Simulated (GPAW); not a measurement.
Crystal: TiSi.

```xyz
2
Lattice="3.7989 0.0000 0.0000 0.0000 1.8067 2.1395 0.0000 -1.8067 2.1395" Properties=species:S:1:pos:R:3 pbc="T T T"
Ti    0.0000    0.0000    0.1919
Si    1.8995    0.0000    2.3819
```

The cell comes from a database or a generator and needn't be the stable form of this composition.

Base run:

* Program: GPAW 26.7.0
* Functional: PBEsol
* Potentials or basis: PAW data sets generated in the run's folder for this functional
* Cutoff: 600 eV
* Basis: pw
* k mesh: 7 × 10 × 10
* Occupations: fermi-dirac, width 0.05 eV
* Spin: no spin polarisation
* Hubbard terms: Ti d U = 3 eV

Its results: band gap on the k mesh none (metal or under the smearing width); pressure -0.5 GPa; largest force 0.051 eV/Å.

Task: The run is repeated on the same cell with these changes: hubbard terms from Ti d U = 3 eV to Ti d U = 2 eV. What comes out?

Result: Band gap on the k mesh none (metal or under the smearing width); pressure -1.9 GPa; largest force 0.049 eV/Å.

Caveats: U without spin polarisation on a metal has little footing; the U is typed as a test and isn't derived for this compound.

Run times: of two timed runs behind this (PBEsol+U single point; inputs of 2 atoms), the shorter took 39 s of wall time and the longer 44 s, on one thread of Arm Neoverse V1. The hosts were shared with other jobs.
